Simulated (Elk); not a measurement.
**Ru: changing the volume of the cell**

```cif
data_structure
_symmetry_space_group_name_H-M 'P6_3/mmc'
_symmetry_Int_Tables_number 194
_cell_length_a 2.7058
_cell_length_b 2.7058
_cell_length_c 4.2819
_cell_angle_alpha 90.000
_cell_angle_beta 90.000
_cell_angle_gamma 120.000
_cell_volume 27.15
loop_
_atom_site_label
_atom_site_type_symbol
_atom_site_symmetry_multiplicity
_atom_site_Wyckoff_symbol
_atom_site_fract_x
_atom_site_fract_y
_atom_site_fract_z
_atom_site_occupancy
Ru1 Ru 2 c 0.66667 0.33333 0.75000 1
```

Kept alike: task band structure; functional PBEsol; k mesh 11 × 11 × 6; occupations fermi-dirac, width 0.05 eV; no spin polarisation. Program: Elk, all-electron APW+lo. The mesh is that of the run's cell of 2 atoms. No spin-orbit coupling.

| volume of cell, f (times the cell shown) | free energy over the lowest row (meV/atom) |
| --- | --- |
| 0.85 | 368.25 |
| 0.9 | 128.10 |
| 0.95 | 16.03 |
| 1 | 0.00 |
| 1.05 | 53.40 |
| 1.1 | 159.53 |

The cell shown is the unstrained one; x, y and z are its Cartesian axes; atoms keep their fractions. For a metal such a mesh leaves the last digits unconverged.

The free energy is lowest at 1, and 368.25 meV an atom higher at 0.85.

Timing: 6 timed runs behind this (PBEsol band structure; inputs of 2 atoms) needed 22 to 25 s of wall time each (median 22 s), on 2 threads of Intel Xeon 6975P-C (Granite Rapids). Launch command: `OMP_NUM_THREADS=2 elk`. The hosts were shared with other jobs, which can slow a run.
